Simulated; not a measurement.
# Yb (Fm-3m): equation of state

How stiff is Yb in PBE, and what volume does it want? The cell is scaled to several volumes.

All numbers are computed with an electronic-structure code; they aren't measurements. Logs are shortened: lines on timing, memory, paths and dates and some standing lists are left out, and cuts for length are marked.

### 1 The structure

It takes space group Fm-3m (No. 225, cubic). The conventional cell has a = 5.486 Å, b = 5.486 Å, c = 5.486 Å, α = 90.00°, β = 90.00°, γ = 90.00°. Around Yb (site symmetry m-3m) lie 12 Yb at 3.88 Å.

### 2 Single point, PBE, collinear spin, ferromagnetic start, 38.80 Å³/atom (volume scaled by 0.94)

The input, input.yaml:

```yaml
crystal:
  lattice:
    - [0.0, 2.6871026548, 2.6871026548]
    - [2.6871026548, 0.0, 2.6871026548]
    - [2.6871026548, 2.6871026548, 0.0]
  atoms:
    - { symbol: Yb, position: [0.0, 0.0, 0.0], spin: 1.0 }
hamiltonian:
  xc: pbe
  pseudopotentials: { kind: paw }
magnetization:
  spin_polarized: true
kpoints:
  mp_grid: { grid: [8, 8, 8] }
scf:
  occupations: { method: fermi_dirac, width: 0.05 }
output:
  forces: true
  stress: true
  eigenvalues: true
  write_density: true
  write_potential: true
  elf: true
  volumetric_format: npy
```

Potentials or basis: built-in PAW.

Launch:

```bash
$ dft run input.yaml --threads 1 --pin off --max-ram 2560MiB --backend cpu --events-out ev --progress --plain --runs-dir out
```

Output:

```text
Warning: where an SCF of this run starts from atoms to list the orders of its open shells, Yb (site 0, from 0) starts with 0.44 μB on its 4f shell and 0.44 μB on its 5d shell, in the place of the 1.00 μB that the deck gives it: its open shells can hold no more by Hund's first rule. To start from spheres of the given moment, type scf.initial_density.shell_occupations: []
Warning: RAYON_NUM_THREADS=1 ignored (pool sized by the plan → 1); use --threads N
Engine: dft, aarch64-unknown-linux-gnu
Pseudopotentials: kind: paw
Pseudopotential: Yb, paw, valence charge 24, recommended cutoff 420 eV (normal), Yb.paw
Functional definition: PBE
  parameter kappa = 0.804
  parameter beta = 0.06672455060314922
  exchange = pbe_x(kappa = kappa, mu = beta*pi^2/3)
  correlation = pbe_c(beta = beta)
Crystal: 1 atoms, lattice volume = 38.805 Å³
Basis set: ecut = 420 eV, 749 PW (Γ), exchange–correlation on 54×54×54 points (8 copies of the dense FFT grid, shifted against one another)
Bands: 17, of which v1, the nominal top of the filled ones, is band 12 counted from 1 (11 counted from 0)
Symmetry: 48 space group operations
Space group: Fm-3m (ITA 225), of the structure as read, at distance tolerance 3.4e-5 Å
Magnetic group: BNS 225.116 (UNI 1618), of the structure as read, at distance tolerance 3.4e-5 Å
k-points: 29 of 512
Non-local potential: Yb, projectors of the file, l = 0: 3, l = 1: 2, l = 2: 2, l = 3: 3
PAW form: soft (Blöchl's): semilocal exchange-correlation on the pseudo side does not see the compensation charge
PAW one-centre angular grid: Yb, 590 points (default); XC on 64 Gauss nodes
Initial density: superposition of atomic densities (chi_scale 0.1, normalization cell)
Starting moments: Σ|m| = 1 μB on 1 of 1 site
Initial wavefunctions: pseudopotential atomic-orbital guess
Functional: x = pbe(κ = 0.804, μ = 0.2195149727645171), c = pbe(β = 0.06672455060314922)
iter 1 solved again at ethr=2.06e-4 eV; its pass at ethr=3.10e-3 eV (dr2=4.93e-2 eV) is discarded
SCF iter   1: F=—  HF=-13794.888897 eV  |F-HF|=—  |Δ(HF+E_count)|=         —  Δρ=3.05e-2 (↑3.05e-2 ↓2.54e-2)  dr2=4.96e-2  dr2_m=2.71e-1  M=0.278 μB ∫|m|=0.278 μB  β_m=0.30  ethr=2.06e-4  ⟨swp⟩=2.0  Hψ=6806  notcnv=0
Mixer restart at iter 1: flushing history
preconditioner: auto → Kerker (q_TF=auto, 2.518 Å⁻¹)  [metal: Δε(μ)=0.065 eV  Ē_g=10.292 eV  σ=0.050 eV  W_gap=0.31  n_scr=14 (ndim 8)  ℏωp=28.0 eV  f_vac=0.000  D(μ)=3.96/eV (n_scr^D=58)]
spin=Collinear: Kerker preconditioning applied to the charge; magnetization (m = ρ↑ − ρ↓) channel mixes plain (no charge-response kernel on spin).
SCF iter   2: F=—  HF=-13794.897690 eV  |F-HF|=—  |Δ(HF+E_count)|=   8.79e-3  Δρ=2.33e-2 (↑2.33e-2 ↓2.30e-2)  dr2=2.68e-2  dr2_m=1.87e-1  M=0.206 μB ∫|m|=0.206 μB  β_m=0.50  ethr=2.06e-4  ⟨swp⟩=2.1  Hψ=1243  notcnv=0
SCF iter   3: F=—  HF=-13795.054243 eV  |F-HF|=—  |Δ(HF+E_count)|=   1.57e-1  Δρ=8.30e-3 (↑8.30e-3 ↓2.09e-3)  dr2=2.59e-2  dr2_m=5.10e-3  M=0.033 μB ∫|m|=0.087 μB  β_m=0.46  ethr=1.12e-4  ⟨swp⟩=3.1  Hψ=2728  notcnv=0  defer=6
SCF iter   4: F=—  HF=-13794.992928 eV  |F-HF|=—  |Δ(HF+E_count)|=   6.13e-2  Δρ=9.94e-3 (↑9.94e-3 ↓1.71e-3)  dr2=2.56e-2  dr2_m=1.10e-2  M=0.006 μB ∫|m|=0.058 μB  β_m=0.73  ethr=1.08e-4  ⟨swp⟩=3.3  Hψ=2915  notcnv=0  defer=11
SCF iter   5: F=—  HF=-13794.998698 eV  |F-HF|=—  |Δ(HF+E_count)|=   5.77e-3  Δρ=3.45e-3 (↑2.89e-3 ↓3.45e-3)  dr2=1.40e-2  dr2_m=8.65e-5  M=0.018 μB ∫|m|=0.047 μB  β_m=0.87  ethr=1.07e-4  ⟨swp⟩=1.3  Hψ=1237  notcnv=0  defer=11
SCF iter   6: F=—  HF=-13795.020483 eV  |F-HF|=—  |Δ(HF+E_count)|=   2.18e-2  Δρ=3.27e-3 (↑3.27e-3 ↓2.46e-3)  dr2=2.45e-3  dr2_m=2.70e-3  M=-0.002 μB ∫|m|=0.004 μB  β_m=0.83  ethr=5.84e-5  ⟨swp⟩=3.2  Hψ=2320  notcnv=0  defer=12
SCF iter   7: F=—  HF=-13795.017598 eV  |F-HF|=—  |Δ(HF+E_count)|=   2.88e-3  Δρ=1.98e-3 (↑5.55e-4 ↓1.98e-3)  dr2=1.13e-3  dr2_m=4.99e-4  M=0.009 μB ∫|m|=0.016 μB  β_m=0.85  ethr=1.02e-5  ⟨swp⟩=2.1  Hψ=2139  notcnv=0  defer=12
SCF iter   8: F=—  HF=-13795.020044 eV  |F-HF|=—  |Δ(HF+E_count)|=   2.45e-3  Δρ=2.62e-4 (↑2.62e-4 ↓2.41e-4)  dr2=9.49e-5  dr2_m=5.30e-7  M=0.002 μB ∫|m|=0.004 μB  β_m=0.92  ethr=4.71e-6  ⟨swp⟩=3.0  Hψ=2023  notcnv=0  defer=12
SCF iter   9: F=—  HF=-13795.020149 eV  |F-HF|=—  |Δ(HF+E_count)|=   1.05e-4  Δρ=2.62e-4 (↑2.62e-4 ↓2.60e-4)  dr2=2.31e-7  dr2_m=2.41e-5  M=0.001 μB ∫|m|=0.001 μB  β_m=0.95  ethr=3.95e-7  ⟨swp⟩=2.7  Hψ=2123  notcnv=0  defer=12
SCF iter  10: F=—  HF=-13795.020147 eV  |F-HF|=—  |Δ(HF+E_count)|=   1.91e-6  Δρ=9.71e-5 (↑9.71e-5 ↓8.48e-5)  dr2=1.09e-7  dr2_m=2.93e-6  M=0.000 μB ∫|m|=0.000 μB  β_m=0.97  ethr=9.61e-10  ⟨swp⟩=2.8  Hψ=1987  notcnv=0  defer=12
SCF iter  11: F=—  HF=-13795.020148 eV  |F-HF|=—  |Δ(HF+E_count)|=   3.58e-7  Δρ=1.27e-5 (↑1.27e-5 ↓9.13e-6)  dr2=1.55e-7  dr2_m=1.89e-9  M=0.000 μB ∫|m|=0.000 μB  β_m=0.99  ethr=4.56e-10  ⟨swp⟩=2.7  Hψ=1736  notcnv=0  defer=12
SCF iter  12: F=—  HF=-13795.020148 eV  |F-HF|=—  |Δ(HF+E_count)|=   2.64e-7  Δρ=3.82e-6 (↑2.64e-6 ↓3.82e-6)  dr2=4.00e-9  dr2_m=3.28e-9  M=0.000 μB ∫|m|=0.000 μB  β_m=0.99  ethr=4.56e-10  ⟨swp⟩=3.1  Hψ=1962  notcnv=0  defer=12
SCF iter  13: F=—  HF=-13795.020148 eV  |F-HF|=—  |Δ(HF+E_count)|=   7.14e-9  Δρ=3.11e-6 (↑2.45e-6 ↓3.11e-6)  dr2=1.07e-8  dr2_m=7.00e-11  M=0.000 μB ∫|m|=0.000 μB  β_m=0.90  ethr=1.67e-11  ⟨swp⟩=3.1  Hψ=2155  notcnv=0  defer=12
SCF iter  14: F=-13795.020148 eV  HF=-13795.020148 eV  |F-HF|=4.36e-9  |Δ(HF+E_count)|=   1.92e-8  Δρ=1.66e-6 (↑1.66e-6 ↓1.61e-6)  dr2=3.62e-9  dr2_m=3.09e-12  M=0.000 μB ∫|m|=0.000 μB  ethr=1.67e-11  ⟨swp⟩=7.6  Hψ=6953  notcnv=0
SCF 1 converged in 14 iterations: F = -13795.020148 eV  dr2 = 3.62e-9
WARN: the starting moments were not kept: the SCF closed with an absolute magnetisation of 6.7e-6 μB, where they sum to 1 μB in size (1 site). That is at most 0.1 of that sum. Measured as dr2_m measures the in/out step, that magnetisation stands 4.5e-12 eV from none, at or under the dr2_threshold of 1.0e-7 eV: it is no larger than a step whose dr2_m would equal this threshold. The system may hold no moment; this SCF shows only that its start led to no more than that. To try another start: raise the starting moments (crystal.atoms[].spin, magnetization.per_species, magnetization.initial_magnetization, or on a non-collinear deck that types none of these the spinor_matrix: blocks that start its atoms; where the total moment is fixed, keep their sum and leave initial_magnetization as it is; typed ones take the place of any that the run laid by itself, positive ones on a crystal's lanthanoids without a Hubbard term where scf.initial_density.shell_occupations: [] is typed) or, if the notice of its spin-set hold's release reads "site moments contracting" or "site moments show no strong build", lengthen the hold (scf.mixing.spin_hold: { on: { confirm: 4 } }). Each may lead to a state that holds a moment. A second SCF, from the converged charge density, with the starting moments and any scf.initial_density.shell_occupations laid on it anew, would have followed, and was not run: the deck does not ask for one (magnetization.retry_lost_moments is false, the default). To let it run, set magnetization.retry_lost_moments: true and run the deck again, where that key's refused combinations let it; where memory then withholds it, that run's warning says so.
SCF converged after 14 iterations
Magnetization: 0.0000 μB (12.0000 up, 12.0000 down)
Absolute magnetization: 0.0000 μB (∫|ρ↑−ρ↓|, with the PAW one-centre terms)
Spin contamination: 0.0000 ħ² per cell (⟨S²⟩ above its minimum at these occupations)
Per-site moments (μB) at R_I (Å): [(7.4727537469703e-7, 1.5675565198866)]
Free energy (F): -13795.020148 eV
Harris-Foulkes:  -13795.020148 eV  (|F-HF|=4.36e-9)
Internal energy: -13795.009191 eV  (E = F + TS)
E sigma→0 (E₀):  -13795.014670 eV
Entropy (-TS):   -0.010957 eV (-10.957 meV/atom)
Fermi energy:    9.764269 eV
--- Per-component energies (eV) ---
  E_band       = -22.302170
  E_kinetic    = 351.832611
  E_local      = -6449.264160  (includes V_loc(G=0)·N_el)
  E_nonlocal   = 553.428639
  E_hartree    = 2804.684221
  E_xc         = -161.976297
  E_vxc        = -201.567248  (∫ρ·V_xc dr)
  E_paw        = -7355.726586  (= ΣΔE_a)
  E_vpaw       = 113.893145  (= ΣTr[D̂ρ^β])
  E_aug_tail   = 0.000003  (compensation charges beyond the density's cutoff)
  E_ewald      = -3537.987623
  E_smearing   = -0.010957  (= −TS)
  E_closure    = -0.000000  (closes the sum)
  Σ components = -13795.020148   (vs F -13795.020148, Δ=0.00e0)
--- Forces (eV/Å), atoms counted from 1 ---
  atom   1  Yb    -0.00000000    -0.00000000    -0.00000000
  max |Σ_I F_I| component: 4.11e-32 eV/Å
--- Stress (GPa, compression-positive) ---
       -1.398462       0.000000       0.000000
        0.000000      -1.398462      -0.000000
        0.000000       0.000000      -1.398462
  P = ⅓ Tr σ = -1.3985 GPa (-13.985 kbar)
--- Band table (eV; the first three rows and the last of 58) ---
  k-point 0 ↑: bands = ["-41.9171", "-14.1833", "-14.1833", "-14.1833", "4.7426", "9.2911", "9.3740", "9.3740", "9.3740", "9.4548", "9.4548", "9.4548", "12.5521", "12.5521", "12.5521", "14.5254", "14.5254"]
  k-point 1 ↑: bands = ["-41.9154", "-14.2230", "-14.1886", "-14.1886", "5.0752", "9.2949", "9.3686", "9.3814", "9.3814", "9.4385", "9.4385", "9.4553", "12.1179", "12.7042", "12.7042", "14.3549", "14.3549"]
  k-point 2 ↑: bands = ["-41.9114", "-14.3171", "-14.2016", "-14.2016", "5.9937", "9.3073", "9.3561", "9.3923", "9.3923", "9.4146", "9.4146", "9.4564", "11.2589", "12.7710", "12.7710", "14.4807", "14.4807"]
  k-point 28 ↓: bands = ["-41.9018", "-14.3562", "-14.3562", "-14.2823", "9.3258", "9.3275", "9.3715", "9.3715", "9.3917", "9.3917", "9.4210", "9.7909", "10.4973", "10.4973", "12.3472", "16.3450", "16.3930"]
```

Run time: 5.5 s. Hardware: 1 thread of Arm Neoverse V1, shared host; peak memory 0.3 GiB.

Results:

```yaml
Free_energy: -13795.0201 eV
Pressure: -1.4 GPa
Band_gap_on_the_k_mesh: none (metal or under the smearing width)
Net_moment: 0.00 μB per cell
Absolute_moment: 0.00 μB per cell
```

Caveat: spin-orbit coupling is left out, which moves the levels of the heavy elements; the starting moments weren't kept.

### 3 Single point, PBE, collinear spin, ferromagnetic start, 39.63 Å³/atom (volume scaled by 0.96)

The input, input.yaml:

```yaml
crystal:
  lattice:
    - [0.0, 2.7060265364, 2.7060265364]
    - [2.7060265364, 0.0, 2.7060265364]
    - [2.7060265364, 2.7060265364, 0.0]
  atoms:
    - { symbol: Yb, position: [0.0, 0.0, 0.0], spin: 1.0 }
hamiltonian:
  xc: pbe
  pseudopotentials: { kind: paw }
magnetization:
  spin_polarized: true
kpoints:
  mp_grid: { grid: [8, 8, 8] }
scf:
  occupations: { method: fermi_dirac, width: 0.05 }
output:
  forces: true
  stress: true
  eigenvalues: true
```

Potentials or basis: built-in PAW.

Launch:

```bash
$ dft run input.yaml --threads 1 --pin off --max-ram 2560MiB --backend cpu --events-out ev --progress --plain --runs-dir out
```

Wall time 4.4 s (1 thread of Arm Neoverse V1, shared host); peak memory 0.3 GiB.

It converged, with:

```
Free energy            : -13795.0122 eV
Pressure               : -1.7 GPa
Band gap on the k mesh : none (metal or under the smearing width)
Net moment             : 0.00 μB per cell
Absolute moment        : 0.00 μB per cell
```

Caveat: spin-orbit coupling is left out, which moves the levels of the heavy elements; the starting moments weren't kept.

### 4 Single point, PBE, collinear spin, ferromagnetic start, 40.46 Å³/atom (volume scaled by 0.98)

input.yaml, as its differences from that of step 3:

```diff
@@ -2,5 +2,5 @@
   lattice:
-    - [0.0, 2.7060265364, 2.7060265364]
-    - [2.7060265364, 0.0, 2.7060265364]
-    - [2.7060265364, 2.7060265364, 0.0]
+    - [0.0, 2.7246893782, 2.7246893782]
+    - [2.7246893782, 0.0, 2.7246893782]
+    - [2.7246893782, 2.7246893782, 0.0]
   atoms:
```

Launch:

```bash
$ dft run input.yaml --threads 1 --pin off --max-ram 2560MiB --backend cpu --events-out ev --progress --plain --runs-dir out
```

It took 4.7 s on 1 thread of Arm Neoverse V1, shared host; peak memory 0.3 GiB.

The run converged. Its results:

```
Free energy            : -13795.0030 eV
Pressure               : -1.9 GPa
Band gap on the k mesh : none (metal or under the smearing width)
Net moment             : 0.00 μB per cell
Absolute moment        : 0.00 μB per cell
```

Caveat: spin-orbit coupling is left out, which moves the levels of the heavy elements; the starting moments weren't kept.

### 5 Single point, PBE, collinear spin, ferromagnetic start, 41.28 Å³/atom

input.yaml, as its differences from that of step 4:

```diff
@@ -2,5 +2,5 @@
   lattice:
-    - [0.0, 2.7246893782, 2.7246893782]
-    - [2.7246893782, 0.0, 2.7246893782]
-    - [2.7246893782, 2.7246893782, 0.0]
+    - [0.0, 2.7431, 2.7431]
+    - [2.7431, 0.0, 2.7431]
+    - [2.7431, 2.7431, 0.0]
   atoms:
@@ -20 +20,5 @@
   eigenvalues: true
+  write_density: true
+  write_potential: true
+  elf: true
+  volumetric_format: npy
```

Launch:

```bash
$ dft run input.yaml --threads 1 --pin off --max-ram 2560MiB --backend cpu --events-out ev --progress --plain --runs-dir out
```

Run time: 6.2 s. Hardware: 1 thread of Arm Neoverse V1, shared host; peak memory 0.31 GiB.

The run converged. Its results:

* Free energy: -13794.9925 eV
* Pressure: -2.1 GPa
* Band gap on the k mesh: none (metal or under the smearing width)
* Net moment: 0.00 μB per cell
* Absolute moment: 0.00 μB per cell

Caveat: spin-orbit coupling is left out, which moves the levels of the heavy elements; the starting moments weren't kept.

### 6 Single point, PBE, collinear spin, ferromagnetic start, 42.11 Å³/atom (volume scaled by 1.02)

The input, input.yaml:

```yaml
crystal:
  lattice:
    - [0.0, 2.7612667546, 2.7612667546]
    - [2.7612667546, 0.0, 2.7612667546]
    - [2.7612667546, 2.7612667546, 0.0]
  atoms:
    - { symbol: Yb, position: [0.0, 0.0, 0.0], spin: 1.0 }
hamiltonian:
  xc: pbe
  pseudopotentials: { kind: paw }
magnetization:
  spin_polarized: true
kpoints:
  mp_grid: { grid: [8, 8, 8] }
scf:
  occupations: { method: fermi_dirac, width: 0.05 }
output:
  forces: true
  stress: true
  eigenvalues: true
```

Potentials or basis: built-in PAW.

Launch:

```bash
$ dft run input.yaml --threads 1 --pin off --max-ram 2560MiB --backend cpu --events-out ev --progress --plain --runs-dir out
```

Run time: 4.8 s. Hardware: 1 thread of Arm Neoverse V1, shared host; peak memory 0.3 GiB.

Results (log left out):

```yaml
Free_energy: -13794.9809 eV
Pressure: -2.3 GPa
Band_gap_on_the_k_mesh: none (metal or under the smearing width)
Net_moment: 0.00 μB per cell
Absolute_moment: 0.00 μB per cell
```

Caveat: spin-orbit coupling is left out, which moves the levels of the heavy elements; the starting moments weren't kept.

### 7 Single point, PBE, collinear spin, ferromagnetic start, 42.93 Å³/atom (volume scaled by 1.04)

input.yaml, as its differences from that of step 6:

```diff
@@ -2,5 +2,5 @@
   lattice:
-    - [0.0, 2.7612667546, 2.7612667546]
-    - [2.7612667546, 0.0, 2.7612667546]
-    - [2.7612667546, 2.7612667546, 0.0]
+    - [0.0, 2.7791975606, 2.7791975606]
+    - [2.7791975606, 0.0, 2.7791975606]
+    - [2.7791975606, 2.7791975606, 0.0]
   atoms:
```

Launch:

```bash
$ dft run input.yaml --threads 1 --pin off --max-ram 2560MiB --backend cpu --events-out ev --progress --plain --runs-dir out
```

It took 5 s on 1 thread of Arm Neoverse V1, shared host; peak memory 0.3 GiB.

The run converged. Its results:

- Free energy: -13794.9684 eV
- Pressure: -2.5 GPa
- Band gap on the k mesh: none (metal or under the smearing width)
- Net moment: 0.00 μB per cell
- Absolute moment: 0.00 μB per cell

Caveat: spin-orbit coupling is left out, which moves the levels of the heavy elements; the starting moments weren't kept.

### 8 Single point, PBE, collinear spin, ferromagnetic start, 43.76 Å³/atom (volume scaled by 1.06)

input.yaml, as its differences from that of step 7:

```diff
@@ -2,5 +2,5 @@
   lattice:
-    - [0.0, 2.7791975606, 2.7791975606]
-    - [2.7791975606, 0.0, 2.7791975606]
-    - [2.7791975606, 2.7791975606, 0.0]
+    - [0.0, 2.7968999332, 2.7968999332]
+    - [2.7968999332, 0.0, 2.7968999332]
+    - [2.7968999332, 2.7968999332, 0.0]
   atoms:
```

Launch:

```bash
$ dft run input.yaml --threads 1 --pin off --max-ram 2560MiB --backend cpu --events-out ev --progress --plain --runs-dir out
```

It took 4.7 s on 1 thread of Arm Neoverse V1, shared host; peak memory 0.3 GiB.

The run converged. Its results:

- Free energy: -13794.9550 eV
- Pressure: -2.7 GPa
- Band gap on the k mesh: none (metal or under the smearing width)
- Net moment: 0.00 μB per cell
- Absolute moment: 0.00 μB per cell

Caveat: spin-orbit coupling is left out, which moves the levels of the heavy elements; the starting moments weren't kept.

### 9 Equation of state, PBE, collinear spin, ferromagnetic start

Potentials or basis: built-in PAW.

No new run: the results of the series are fitted here.

Results:

```yaml
Equilibrium_volume: "35.64 Å³/atom (rough: see the caveat)"
Bulk_modulus: 19.4 GPa (rough)
```

Energy against volume, from the lowest point:
| volume (Å³/atom) | energy (meV/atom) |
| --- | --- |
| 38.805 | 0.00 |
| 39.630 | 7.93 |
| 40.456 | 17.19 |
| 41.281 | 27.70 |
| 42.107 | 39.25 |
| 42.933 | 51.77 |
| 43.758 | 65.17 |

Caveat: the minimum lies near or beyond the end of the volumes run; spin-orbit coupling is left out, which moves the levels of the heavy elements. The state reached can hang on the start; a lower one may exist.
